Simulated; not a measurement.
# TiB under strains and displacements

The calculation used DFT PBE, scalar-relativistic, plane waves, PAW.

Plane waves to 420 eV, a k mesh through Γ of 14×14×14 on the computed 2-atom cell and Gaussian smearing (0.10 eV); no spin polarisation.

Reference cell:

```yaml
crystal:
  lattice:
    - [0.00000, 2.10100, 2.10100]
    - [2.10100, 0.00000, 2.10100]
    - [2.10100, 2.10100, 0.00000]
  atoms:
    - { symbol: Ti, position: [0.75000, 0.75000, 0.75000] }
    - { symbol: B, position: [0.00000, 0.00000, 0.00000] }
```

Each variant moves atoms of this cell by the vectors given, if any (Å), and then applies a symmetric strain (tensor components, Cartesian axes). The reference cell isn't relaxed at this level. Energies are per atom at zero smearing, counted from the lowest variant. Pressure is positive in compression.

1. strain (xx yy zz yz xz xy, %) 1.56 4.35 4.35 4.00 -2.71 -2.71; moves: Ti1 (0.014, 0.019, 0.019); B2 (-0.014, -0.019, -0.019)
2. strain (xx yy zz yz xz xy, %) 0.26 1.85 0.44 -0.09 0.29 0.02; moves: Ti1 (0.006, 0.020, -0.056); B2 (-0.006, -0.020, 0.056)
3. strain (xx yy zz yz xz xy, %) 4.41 4.60 4.60 -1.00 0.00 0.00; moves: Ti1 (0.150, 0.000, 0.000); B2 (-0.150, 0.000, 0.000)

```csv
variant,ΔE (meV/atom),P (GPa),largest force (eV/Å),space group
1,0.0,84.43,3.13,Cm
2,378.4,109.72,2.25,P1
3,175.5,76.15,4.83,Imm2
```

Run times: 3 timed runs behind this (PBE single point; inputs of 2 atoms) took 6.6 to 19 s of wall time each, on one thread (processor not recorded). Launch command: `dft run input.yaml --threads 1 --pin off --max-ram 1331MiB --backend cpu --events-out ev --progress --plain --runs-dir out`. The program was a development build.
